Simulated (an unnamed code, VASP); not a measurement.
**CaF2: VASP beside the unnamed code**

```xyz
3
Lattice="0.0000 2.7196 2.7196 2.7196 0.0000 2.7196 2.7196 2.7196 0.0000" Properties=species:S:1:pos:R:3 pbc="T T T"
Ca    0.0000    0.0000    0.0000
F     4.0794    4.0794    4.0794
F     1.3598    1.3598    1.3598
```

The cell comes from a database or a generator and needn't be the stable form of this composition.

Alike in both runs: functional r2SCAN; k mesh 8 × 8 × 8; occupations gaussian, width 0.02 eV; no spin polarisation.

The unnamed code relaxed the structure, and its values are those at the end. VASP's run is a single point on that final structure, the one shown.

```csv
,VASP,unnamed code
version,VASP 6.6.1,unnamed code
potentials or method,"VASP PAW PBE potentials, release 64 (Ca_sv, F)","scalar-relativistic, plane waves, PAW"
plane-wave cutoff (eV),520,500
valence electrons in the cell,24,24
```

```csv
,VASP,unnamed code,unnamed code less VASP
gap on the k mesh at the Fermi level (eV),8.02,8.03,+0.011
least direct gap on the mesh (eV),8.28,8.29,+0.012
pressure (GPa),0.6,0.0,-0.61
```

Caveats: the PAW data sets were made with another functional, which shifts forces and pressure a little (VASP). A k mesh can miss the band edges. r2SCAN opens gaps a little over a GGA but as a rule still falls short of measured ones.

How long it took:

|  | VASP | unnamed code |
| --- | --- | --- |
| wall time | not given | 5.6 s |
| run on | 1 core | 8 threads |
| processor | Intel Xeon Platinum 8488C (Sapphire Rapids) | Intel Xeon at 2.7 GHz |
| launch command | `mpirun -np 1 vasp_std > vasp.out` | `dft run input.yaml --threads 8 --pin off --max-ram 20480MiB --backend cpu --events-out ev --progress --plain --runs-dir out` |

Each run was timed once on a host shared with other jobs, which can slow it. The unnamed code's time covers its whole relaxation, of 6 steps. The unnamed code was a development build.
